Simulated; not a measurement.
TiAs, 4 atoms in the cell. The structure is hexagonal, space group P6_3/mmc (No. 194). Conventional cell: a = 3.680 Å, b = 3.680 Å, c = 6.024 Å, α = 90.00°, β = 90.00°, γ = 120.00°. Around As (site symmetry -6m2) lie 6 Ti at 2.60 Å. Around Ti (site symmetry -3m) lie 6 As at 2.60 Å. The cell is a database's computed one.

| Item | Value |
| --- | --- |
| Program | unnamed code |
| Task | relaxation of cell and atoms |
| Functional | r2SCAN |
| Dispersion | rVV10 |
| Potentials or basis | built-in PAW |
| Cutoff | 500 eV (not typed: the program's choice for these potentials) |
| k mesh | 8 × 8 × 5 |
| Occupations | fermi-dirac, width 0.05 eV |
| Spin | no spin polarisation |

Potentials or basis: built-in PAW.

Launch:

```bash
$ dft run input.yaml --threads 2 --pin off --max-ram 5632MiB --backend cpu --events-out ev --progress --plain --runs-dir out
```

Hardware: 2 threads of AMD EPYC 9R45 96-Core Processor (Zen 5) (shared host).

Question: How long does it take, and how much memory?

Answer: Wall time 13 s on 2 threads of AMD EPYC 9R45 96-Core Processor (Zen 5) (shared host), peak memory 0.76 GiB. Counts: scf iterations 30, plane waves 1763, k points 30, bands 33, ion steps 5.
